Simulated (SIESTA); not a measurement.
**SiRu under changes of volume**

One of the cells (12.647 Å³/atom); the others are scaled copies at fixed shape and fractional positions:

```
Ru Si
1.0
     2.93544    0.00000    0.00000
     0.00000    2.93544    0.00000
     0.00000    0.00000    2.93544
Ru Si
1 1
Direct
  0.00000 0.00000 0.00000
  0.50000 0.50000 0.50000
```

The cell comes from a database or a generator and needn't be the stable form of this composition.

- Program: SIESTA 5.4.2
- Functional: PBE
- Potentials or basis: PseudoDojo 0.4 standard (PBE files)
- Basis: DZP (energy shift 0.002 Ry)
- Grid cutoff: 800 Ry
- Energy shift: 0.002 Ry
- k mesh: 9 × 9 × 9
- Occupations: fermi-dirac, width 0.05 eV
- Spin: no spin polarisation

```tsv
volume (Å³/atom)	energy over the lowest point (meV/atom)	pressure (GPa)
11.655	84.61	27.1
11.903	48.34	19.9
12.151	?	?
12.647	0.00	1.9
12.895	0.67	-2.8
13.143	8.42	-7.2
```

What does the run at 12.151 Å³/atom give?

Energy over the lowest point 22.70 meV/atom; pressure 13.4 GPa.

Worked out: A Birch-Murnaghan fit of order 3 (a polynomial in V^(-2/3)) to the other rows has its minimum at 12.75 Å³/atom with B0 = V·E''(V) = 248 GPa and B' = 4.5. It gives 22.87 meV/atom at 12.151 Å³/atom, against the run's 22.70, and -dE/dV = 13.2 GPa, against 13.4.

Energies are extrapolated to zero smearing.

Caveats: semicore shells carry a single zeta, which can move pressures by several GPa and volumes by a few percent; the basis of atomic orbitals isn't converged, which shifts pressures, moduli and gaps.

Timing: 6 timed runs behind this (PBE single point; inputs of 2 atoms) needed 1.7 to 2 min of wall time each (median 1.9 min), on one thread of Arm Neoverse V1. Launch command of the longest: `siesta < SiRu.fdf > SiRu.out 2>&1`. The hosts were shared with other jobs, which can slow a run.
